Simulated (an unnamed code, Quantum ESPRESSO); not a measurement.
Given: the input of a run of Quantum ESPRESSO 7.5 on LaBi. Atoms were shifted at random by some hundredths of an Å from the given cell, which wasn't relaxed again for these runs. 

The input pw.in:

```
&CONTROL
  calculation = 'scf'
  prefix = 'pwscf'
  outdir = './tmp'
  pseudo_dir = './pseudo'
  tprnfor = .true.
  tstress = .true.
  disk_io = 'nowf'
/
&SYSTEM
  ibrav = 0
  nat = 2
  ntyp = 2
  ecutwfc = 110
  nbnd = 20
  occupations = 'smearing'
  smearing = 'fd'
  degauss = 0.00367493
/
&ELECTRONS
  conv_thr = 4d-10
  electron_maxstep = 120
  mixing_beta = 0.5
/
ATOMIC_SPECIES
Bi   208.9804 Bi.upf
La   138.9055 La.upf
CELL_PARAMETERS angstrom
   0.0000000000    3.2825000000    3.2825000000
   3.2825000000    0.0000000000    3.2825000000
   3.2825000000    3.2825000000    0.0000000000
ATOMIC_POSITIONS crystal
Bi     0.4988920000    0.5042860000    0.4786350000
La     0.0043790000    0.0042760000   -0.0034590000
K_POINTS automatic
7 7 7 0 0 0
```

Potentials or basis: PseudoDojo 0.4.1 SR PBEsol standard.

Run with:

```console
$ OMP_NUM_THREADS=1 mpirun -n 2 pw.x -nk 2 -in pw.in > pw.out
```

Task: What does the same run look like in the unnamed code? Potentials or basis there: all-electron LAPW, scalar-relativistic.

Result: As run (cutoffs and basis follow the program's own potentials, and thresholds, step limits or extra output files can differ):

File input.yaml:

```yaml
crystal:
  lattice:
    - [0.0, 3.2825, 3.2825]
    - [3.2825, 0.0, 3.2825]
    - [3.2825, 3.2825, 0.0]
  atoms:
    - { symbol: Bi, position: [0.498892, 0.504286, 0.478635] }
    - { symbol: La, position: [0.004379, 0.004276, -0.003459] }
kpoints:
  mp_grid: { grid: [7, 7, 7] }
scf:
  occupations: { method: fermi_dirac, width: 0.05 }
hamiltonian:
  xc: pbesol
  pseudopotentials: { kind: all_electron, lapw: { basis_error: 0.001 } }
output:
  forces: true
  stress: true
  eigenvalues: true
  populations: true
```

Potentials or basis: all-electron LAPW, scalar-relativistic.

Run with:

```bash
$ dft run input.yaml --threads 2 --pin off --max-ram 6144MiB --backend cpu --events-out ev --progress --plain --runs-dir out
```

Both were run:

|  | Quantum ESPRESSO | unnamed code |
| --- | --- | --- |
| Pressure | -0.1 GPa | 0.0 GPa |
| Largest force | 0.349 eV/Å | 0.349 eV/Å |

Where the unnamed code's input types no cutoff or centring, it takes its own default and a Γ-centred mesh.

Pressure is positive in compression.

Wall time with 2 atoms in the input: PBEsol single point in the unnamed code, 50 s on 2 threads of Arm Neoverse V2. Time covers all that its run computed. The hosts were shared, and the unnamed code was a development build.
